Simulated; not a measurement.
# TaRu (Cmmm): convergence with wavefunction cutoff

Aim: find how far wavefunction cutoff must go before the results for TaRu settle, at PBEsol. This setting moves, with any that are tied to it; all else stays.

Everything below comes from runs of the program. Logs are shortened: lines on timing, memory, paths and dates and some standing lists are left out, and cuts for length are marked.

## 1. The crystal as given

Symmetry: Cmmm, No. 65, orthorhombic system. The conventional cell has a = 3.308 Å, b = 4.683 Å, c = 4.162 Å, α = 90.00°, β = 90.00°, γ = 90.00°. Around Ta (site symmetry mmm) lie 4 Ru at 2.66 Å and 4 Ta at 2.87 Å. Around Ru (site symmetry mmm) lie 4 Ta at 2.66 Å and 4 Ru at 2.87 Å.

The cell comes from a database or a generator and needn't be the stable form of this composition.

## 2. With wavefunction cutoff 200 eV

Input file input.yaml:

```yaml
crystal:
  lattice:
    - [1.654122, -2.341613, 0.0]
    - [1.654122, 2.341613, 0.0]
    - [0.0, 0.0, 4.162423]
  atoms:
    - { symbol: Ta, position: [0.5, 0.5, 0.5] }
    - { symbol: Ru, position: [0.0, 0.0, 0.0] }
hamiltonian:
  xc: pbesol
  pseudopotentials: { kind: paw }
kpoints:
  mp_grid: { grid: [8, 8, 6] }
scf:
  occupations: { method: methfessel_paxton, width: 0.05 }
output:
  forces: true
  stress: true
  eigenvalues: true
basis:
  ecutwfc: "200 eV"
```

Potentials or basis: built-in PAW.

The run is started by

```console
$ dft run input.yaml --threads 2 --pin off --max-ram 5632MiB --backend cpu --events-out ev --progress --plain --runs-dir out
```

The log of the run:

```text
Warning: basis.ecutwfc = 200 eV is below the records' recommended 420 eV, and the density's cutoff is lower with it unless basis.ecutrho_ratio is high enough to keep the records' density cutoff: compare with a run at a higher cutoff
Warning: RAYON_NUM_THREADS=2 ignored (pool sized by the plan → 2); use --threads N
Engine: dft, aarch64-unknown-linux-gnu
Pseudopotentials: kind: paw
Pseudopotential: Ta, paw, valence charge 13, recommended cutoff 420 eV (normal), Ta.paw
Pseudopotential: Ru, paw, valence charge 16, recommended cutoff 420 eV (normal), Ru.paw
Functional definition: PBEsol
  exchange = pbesol_x
  correlation = pbesol_c
Crystal: 2 atoms, lattice volume = 32.245 Å³
Basis set: ecut = 200 eV, 215 PW (Γ), exchange–correlation on 30×30×40 points (8 copies of the dense FFT grid, shifted against one another)
Bands: 19, of which v1, the nominal top of the filled ones, is band 15 counted from 1 (14 counted from 0)
Symmetry: 8 space group operations
Space group: Cmmm (ITA 65), of the structure as read, at distance tolerance 3.2e-5 Å
k-points: 84 of 384
Non-local potential: Ta, projectors of the file, l = 0: 3, l = 1: 2, l = 2: 2, l = 3: 1
Non-local potential: Ru, projectors of the file, l = 0: 3, l = 1: 2, l = 2: 2, l = 3: 1
PAW form: soft (Blöchl's): semilocal exchange-correlation on the pseudo side does not see the compensation charge
PAW frozen core: Ta, regenerated for the run's functional, and the local potential with it (the file was generated under x = pbe(κ = 0.804, μ = 0.2195149727645171), c = pbe(β = 0.06672455060314922))
PAW frozen core: Ru, regenerated for the run's functional, and the local potential with it (the file was generated under x = pbe(κ = 0.804, μ = 0.2195149727645171), c = pbe(β = 0.06672455060314922))
PAW one-centre angular grid: Ta, 590 points (default); XC on 64 Gauss nodes
PAW one-centre angular grid: Ru, 590 points (default); XC on 64 Gauss nodes
Initial density: superposition of atomic densities (neutral atoms: chi_scale 0, normalization atom), corrected by the library's trained network
Initial wavefunctions: pseudopotential atomic-orbital guess
Functional: x = pbesol(κ = 0.804, μ = 0.12345679012345678), c = pbesol(β = 0.046)
SCF iter   1: F=—  HF=-15613.896285 eV  |F-HF|=—  |Δ(HF+E_count)|=         —  Δρ=1.30e-1  dr2=5.75e0  ethr=1.77e-3  ⟨swp⟩=4.5  Hψ=6806  notcnv=0
preconditioner: auto → none  [metal: Δε(μ)=0.016 eV  Ē_g=5.542 eV  σ=0.050 eV  W_gap=0.26  n_scr=6 (ndim 8)  ℏωp=23.6 eV  f_vac=0.000  D(μ)=1.42/eV (n_scr^D=16)  sad-step TF]
SCF iter   2: F=—  HF=-15613.187876 eV  |F-HF|=—  |Δ(HF+E_count)|=   7.08e-1  S|Δr|=    0.00e0  Δρ=7.85e-2  dr2=2.56e0  ethr=1.77e-3  ⟨swp⟩=2.2  Hψ=3634  notcnv=0  defer=29
SCF iter   3: F=—  HF=-15612.827865 eV  |F-HF|=—  |Δ(HF+E_count)|=   3.60e-1  S|Δr|=    0.00e0  Δρ=1.42e-2  dr2=4.12e-2  ethr=1.77e-3  ⟨swp⟩=2.0  Hψ=3130  notcnv=0  defer=29
SCF iter   4: F=—  HF=-15612.819657 eV  |F-HF|=—  |Δ(HF+E_count)|=   8.21e-3  S|Δr|=    0.00e0  Δρ=3.80e-3  dr2=5.38e-3  ethr=1.42e-4  ⟨swp⟩=2.6  Hψ=3279  notcnv=0  defer=33
SCF iter   5: F=—  HF=-15612.818427 eV  |F-HF|=—  |Δ(HF+E_count)|=   1.23e-3  S|Δr|=    0.00e0  Δρ=8.35e-4  dr2=1.71e-4  ethr=1.86e-5  ⟨swp⟩=2.3  Hψ=2323  notcnv=0  defer=33
SCF iter   6: F=—  HF=-15612.818406 eV  |F-HF|=—  |Δ(HF+E_count)|=   2.07e-5  S|Δr|=    0.00e0  Δρ=1.82e-4  dr2=2.50e-5  ethr=5.88e-7  ⟨swp⟩=1.8  Hψ=2150  notcnv=0  defer=33
SCF iter   7: F=—  HF=-15612.818314 eV  |F-HF|=—  |Δ(HF+E_count)|=   9.26e-5  S|Δr|=    0.00e0  Δρ=5.91e-5  dr2=1.87e-6  ethr=8.63e-8  ⟨swp⟩=1.1  Hψ=1575  notcnv=0  defer=33
SCF iter   8: F=-15612.818314 eV  HF=-15612.818314 eV  |F-HF|=1.70e-8  |Δ(HF+E_count)|=   2.11e-7  S|Δr|=    0.00e0  Δρ=5.79e-6  dr2=1.94e-8  ethr=3.45e-10  ⟨swp⟩=4.5  Hψ=5586  notcnv=0
SCF 1 converged in 8 iterations: F = -15612.818314 eV  dr2 = 1.94e-8
SCF converged after 8 iterations
Stability not checked: this state was not tested for a lower state beside it, because cold or Methfessel-Paxton smearing, or corrected tetrahedra, fill the levels in a way that the test cannot read (fill_not_monotonic; see scf.lower_state_search)
Free energy (F): -15612.818314 eV
Harris-Foulkes:  -15612.818314 eV  (|F-HF|=1.70e-8)
Internal energy: -15612.818524 eV  (E = F + TS)
E sigma→0 (E₀):  -15612.818366 eV
Entropy (-TS):   0.000210 eV (0.105 meV/atom)
Fermi energy:    20.449389 eV
--- Per-component energies (eV) ---
  E_band       = -200.829072
  E_kinetic    = 897.577607
  E_local      = -1933.071490  (includes V_loc(G=0)·N_el)
  E_nonlocal   = 328.942372
  E_hartree    = 639.707490
  E_xc         = -410.029149
  E_vxc        = -447.480934  (∫ρ·V_xc dr)
  E_paw        = -11661.437503  (= ΣΔE_a)
  E_vpaw       = -326.212027  (= ΣTr[D̂ρ^β])
  E_aug_tail   = -0.001184  (compensation charges beyond the density's cutoff)
  E_ewald      = -3474.973610
  E_core_change = 0.466942  (= ΣΔE_core)
  E_smearing   = 0.000210  (= −TS)
  E_closure    = 0.000000  (closes the sum)
  Σ components = -15612.818314   (vs F -15612.818314, Δ=0.00e0)
--- Forces (eV/Å), atoms counted from 1 ---
  atom   1  Ta     0.00000000    -0.00000000     0.00000000
  atom   2  Ru    -0.00000000     0.00000000     0.00000000
  max |Σ_I F_I| component: 8.70e-30 eV/Å
--- Stress (GPa, compression-positive) ---
       -8.246114       0.000000       0.000000
        0.000000       7.056316      -0.000000
        0.000000      -0.000000     -12.810979
  P = ⅓ Tr σ = -4.6669 GPa (-46.669 kbar)
--- Band table (eV; the first three rows and the last of 84) ---
  k-point 0: bands = ["-54.2401", "-48.0164", "-23.2990", "-23.2724", "-23.2236", "-14.2535", "-13.8319", "-13.7342", "12.2065", "14.9851", "16.5754", "17.9424", "18.6373", "19.9135", "20.0429", "21.4000", "23.1114", "23.9549", "24.2251"]
  k-point 1: bands = ["-54.2392", "-48.0168", "-23.1810", "-23.1757", "-23.1501", "-14.2278", "-13.8094", "-13.7034", "12.5568", "15.1355", "16.7600", "18.3994", "18.8222", "19.7963", "20.1649", "20.7791", "22.5872", "23.7099", "24.1192"]
  k-point 2: bands = ["-54.2386", "-48.0178", "-23.3721", "-23.1959", "-23.0121", "-14.3238", "-13.8373", "-13.6521", "13.4859", "15.3372", "17.1432", "18.8152", "19.0507", "19.4007", "19.5422", "20.0150", "21.3696", "23.2723", "23.7654"]
  k-point 83: bands = ["-54.1923", "-47.9236", "-23.5089", "-23.2960", "-23.2876", "-14.6868", "-14.2371", "-14.1686", "16.2979", "16.7719", "16.8148", "17.5115", "18.3977", "19.2302", "20.5949", "21.6020", "22.1949", "26.9655", "27.4277"]
```

Wall time 0.96 s (2 threads of Arm Neoverse V1, shared host); peak memory 0.28 GiB.

Results:

```
Free energy            : -15612.8183 eV
Pressure               : -4.7 GPa
Band gap on the k mesh : none (metal or under the smearing width)
```

## 3. With wavefunction cutoff 250 eV

Edit input.yaml of step 2 so:

```diff
@@ -20,2 +20,2 @@
 basis:
-  ecutwfc: "200 eV"
+  ecutwfc: "250 eV"
```

Potentials or basis: built-in PAW.

The run is started by

```console
$ dft run input.yaml --threads 2 --pin off --max-ram 5632MiB --backend cpu --events-out ev --progress --plain --runs-dir out
```

Run time: 1.2 s. Hardware: 2 threads of Arm Neoverse V1, shared host; peak memory 0.29 GiB.

Results:

```yaml
Free_energy: -15621.6310 eV
Pressure: -8.6 GPa
Band_gap_on_the_k_mesh: none (metal or under the smearing width)
```

## 4. With wavefunction cutoff 300 eV

Edit input.yaml of step 3 so:

```diff
@@ -20,2 +20,2 @@
 basis:
-  ecutwfc: "250 eV"
+  ecutwfc: "300 eV"
```

The run is started by

```console
$ dft run input.yaml --threads 2 --pin off --max-ram 5632MiB --backend cpu --events-out ev --progress --plain --runs-dir out
```

It took 1.1 s on 2 threads of Arm Neoverse V1, shared host; peak memory 0.3 GiB.

Results:

```
Free energy            : -15623.0075 eV
Pressure               : -8.7 GPa
Band gap on the k mesh : none (metal or under the smearing width)
```

## 5. With wavefunction cutoff 350 eV

Edit input.yaml of step 4 so:

```diff
@@ -20,2 +20,2 @@
 basis:
-  ecutwfc: "300 eV"
+  ecutwfc: "350 eV"
```

The run is started by

```console
$ dft run input.yaml --threads 2 --pin off --max-ram 5632MiB --backend cpu --events-out ev --progress --plain --runs-dir out
```

Run time: 1.6 s. Hardware: 2 threads of Arm Neoverse V1, shared host; peak memory 0.32 GiB.

Results:

```
Free energy            : -15623.1797 eV
Pressure               : -8.8 GPa
Band gap on the k mesh : none (metal or under the smearing width)
```

## 6. With wavefunction cutoff 400 eV

Edit input.yaml of step 5 so:

```diff
@@ -20,2 +20,2 @@
 basis:
-  ecutwfc: "350 eV"
+  ecutwfc: "400 eV"
```

Potentials or basis: built-in PAW.

The run is started by

```console
$ dft run input.yaml --threads 2 --pin off --max-ram 5632MiB --backend cpu --events-out ev --progress --plain --runs-dir out
```

It took 1.8 s on 2 threads of Arm Neoverse V1, shared host; peak memory 0.33 GiB.

Results (log left out):

| Item | Value |
| --- | --- |
| Free energy | -15623.1941 eV |
| Pressure | -8.8 GPa |
| Band gap on the k mesh | none (metal or under the smearing width) |

## 7. With wavefunction cutoff 450 eV

Edit input.yaml of step 6 so:

```diff
@@ -20,2 +20,2 @@
 basis:
-  ecutwfc: "400 eV"
+  ecutwfc: "450 eV"
```

The run is started by

```console
$ dft run input.yaml --threads 2 --pin off --max-ram 5632MiB --backend cpu --events-out ev --progress --plain --runs-dir out
```

It took 2 s on 2 threads of Arm Neoverse V1, shared host; peak memory 0.34 GiB.

It converged, with:

```yaml
Free_energy: -15623.1959 eV
Pressure: -8.8 GPa
Band_gap_on_the_k_mesh: none (metal or under the smearing width)
```

## 8. With wavefunction cutoff 500 eV

Edit input.yaml of step 7 so:

```diff
@@ -20,2 +20,2 @@
 basis:
-  ecutwfc: "450 eV"
+  ecutwfc: "500 eV"
```

The run is started by

```console
$ dft run input.yaml --threads 2 --pin off --max-ram 5632MiB --backend cpu --events-out ev --progress --plain --runs-dir out
```

Run time: 2.2 s. Hardware: 2 threads of Arm Neoverse V1, shared host; peak memory 0.35 GiB.

It converged, with:

```yaml
Free_energy: -15623.1969 eV
Pressure: -8.8 GPa
Band_gap_on_the_k_mesh: none (metal or under the smearing width)
```

## 9. With wavefunction cutoff 600 eV

Edit input.yaml of step 8 so:

```diff
@@ -20,2 +20,2 @@
 basis:
-  ecutwfc: "500 eV"
+  ecutwfc: "600 eV"
```

Potentials or basis: built-in PAW.

The run is started by

```console
$ dft run input.yaml --threads 2 --pin off --max-ram 5632MiB --backend cpu --events-out ev --progress --plain --runs-dir out
```

Wall time 2.8 s (2 threads of Arm Neoverse V1, shared host); peak memory 0.37 GiB.

Results (log left out):

```
Free energy            : -15623.1976 eV
Pressure               : -8.8 GPa
Band gap on the k mesh : none (metal or under the smearing width)
```

## 10. With wavefunction cutoff 800 eV

Edit input.yaml of step 9 so:

```diff
@@ -20,2 +20,2 @@
 basis:
-  ecutwfc: "600 eV"
+  ecutwfc: "800 eV"
```

The run is started by

```console
$ dft run input.yaml --threads 2 --pin off --max-ram 5632MiB --backend cpu --events-out ev --progress --plain --runs-dir out
```

Wall time 4 s (2 threads of Arm Neoverse V1, shared host); peak memory 0.41 GiB.

The run converged. Its results:

```yaml
Free_energy: -15623.1980 eV
Pressure: -8.8 GPa
Band_gap_on_the_k_mesh: none (metal or under the smearing width)
```

## 11. Summary

```csv
wavefunction cutoff,"energy less the tightest run, at zero smearing (meV/atom)",pressure (GPa),SCF cycles,CPU time (s),peak memory (GiB)
200 eV,5189.83,-4.67,8,1.8,0.28
250 eV,783.49,-8.61,7,2.2,0.29
300 eV,95.21,-8.71,7,1.9,0.3
350 eV,9.14,-8.79,7,3.1,0.32
400 eV,1.93,-8.81,7,3.3,0.33
450 eV,1.03,-8.83,7,3.8,0.34
500 eV,0.53,-8.83,7,4.1,0.35
600 eV,0.18,-8.83,7,5.3,0.37
800 eV,0.00,-8.83,7,7.8,0.41
```

Against the tightest run, the energy stays within 1 meV/atom from 500 eV on; the pressure stays within 0.1 GPa from 350 eV on. The tightest run that finished is the yardstick and may itself not be fully converged.

Caveats: the PAW data sets come from PBE, with cores solved anew for the run's functional, which leaves a small shift of forces and pressure.
